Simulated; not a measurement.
A calculation with the unnamed code. Plane-wave DFT: natural occupations of the f shells on orthogonalised atomic orbitals at the end of the run, rising, by spin; atoms or cell relaxed as the task says.

```
cell
1.0
    -4.5790    4.5790    4.5790
     4.5790   -4.5790    4.5790
     4.5790    4.5790   -4.5790
Cs Pr Ca F
4 1 3 12
Direct
  0.0004 0.0004 0.0009
  0.5003 0.5003 0.0007
  0.5003 0.0005 0.5007
  0.0002 0.5003 0.5007
  0.5003 0.5005 0.5008
  0.0003 0.0004 0.5008
  0.0003 0.5004 0.0008
  0.5003 0.0004 0.0007
  0.5003 0.2633 0.2638
  0.0004 0.7504 0.2508
  0.0002 0.2503 0.7508
  0.5004 0.7376 0.7378
  0.7374 0.5006 0.7379
  0.2502 0.0003 0.7508
  0.2633 0.5004 0.2637
  0.7503 0.0003 0.2507
  0.2633 0.2635 0.5009
  0.7373 0.7375 0.5007
  0.7503 0.2504 0.0008
  0.2504 0.7503 0.0007
```

Starting moments (μB): Pr 2; others 0.

| quantity | value |
| --- | --- |
| cell charge | 2 e |
| spin | collinear |
| scf start | searched state |
| lower state search | off |
| functional | PBE |
| wave cutoff | 420 eV |
| k mesh | 2, 2, 2 |
| k shift | 0.5, 0.5, 0.5 mesh steps |
| gaussian smearing | 0.02 eV |
| task | relax atoms |

```csv
hubbard element,hubbard shell,hubbard u eff (eV)
Pr,f,6
```

Task: How are the f shells occupied at the end?

Result: 

| shell atom | shell element | shell spin | shell occupation 1 (e) | shell occupation 2 (e) | shell occupation 3 (e) | shell occupation 4 (e) | shell occupation 5 (e) | shell occupation 6 (e) | shell occupation 7 (e) |
| --- | --- | --- | --- | --- | --- | --- | --- | --- | --- |
| 5 | Pr | up | 0.03 | 0.03 | 0.03 | 0.12 | 0.12 | 0.12 | 0.98 |
| 5 | Pr | down | 0 | 0.03 | 0.03 | 0.03 | 0.08 | 0.08 | 0.08 |

Caveats: open f or d shells may hold a state above the lowest; the supercell is small; a known weakness of the program can leave open 4f or 5f shells on a higher state.

Run times: 5 timed runs behind this needed 1.6 to 13 s of wall time each (median 3 s), on 8 threads of Arm Neoverse V1. Among them: PBE single point (20 atoms), 1.7 s; PBE cell relaxation (5 atoms), 3 s; PBE phonon run, 12 s; PBE+U relaxation (20 atoms), 13 s. Launch command: `dft run input.yaml --threads 8 --pin off --max-ram 14336MiB --backend cpu --events-out ev --progress --plain --runs-dir out`. This isn't a like-for-like benchmark. The hosts were shared, so the times are rough. The program was a development build.
